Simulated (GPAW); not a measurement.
Crystal: NbRh.

```
CELL_PARAMETERS angstrom
2.84200 0.00000 0.00000
0.00000 2.84200 0.00000
0.00000 0.00000 3.80900
ATOMIC_POSITIONS crystal
Rh 0.50000 0.50000 0.50000
Nb 0.00000 0.00000 0.00000
```

* Program: GPAW 26.7.0
* Task: relaxation of cell and atoms
* Functional: RPBE
* Potentials or basis: the program's PAW data sets (release 1.2.1) made for this functional
* Cutoff: 600 eV
* Basis: pw
* k mesh: 9 × 9 × 7
* Occupations: fermi-dirac, width 0.05 eV
* Spin: no spin polarisation

At the start: pressure 11.4 GPa; volume 15.38 Å³/atom.

Task: Where does the relaxation end?

Result: Over 7 steps the energy falls by 27.2 meV/atom and the volume is 16.15 Å³/atom (+5.0 %); space group P4/mmm (No. 123, to 0.05 Å).

Step by step:
```tsv
step	energy change (eV)	largest force (eV/Å)	pressure (GPa)	volume (Å³)
1	0.0000	0.0000	11.36	30.77
2	-0.0392	0.0000	5.59	31.49
3	-0.0537	0.0000	0.23	32.26
4	-0.0539	0.0000	-0.10	32.31
5	-0.0542	0.0000	-0.31	32.34
6	-0.0544	0.0000	-0.25	32.32
7	-0.0544	0.0000	-0.08	32.29
```

Final structure:
```cif
data_structure
_symmetry_space_group_name_H-M 'P 1'
_symmetry_Int_Tables_number 1
_cell_length_a 2.8758
_cell_length_b 2.8758
_cell_length_c 3.9048
_cell_angle_alpha 90.000
_cell_angle_beta 90.000
_cell_angle_gamma 90.000
_cell_volume 32.29
loop_
_atom_site_label
_atom_site_type_symbol
_atom_site_fract_x
_atom_site_fract_y
_atom_site_fract_z
_atom_site_occupancy
Rh1 Rh 0.50000 0.50000 0.50000 1
Nb1 Nb 0.00000 0.00000 0.00000 1
```

Caveat: the real-space grid changes only in steps as the cell moves.

Timing: the RPBE cell relaxation behind this (2 atoms in its input) took 3.1 min (wall time) on one thread of Arm Neoverse V2. The host was shared, so the time is rough.
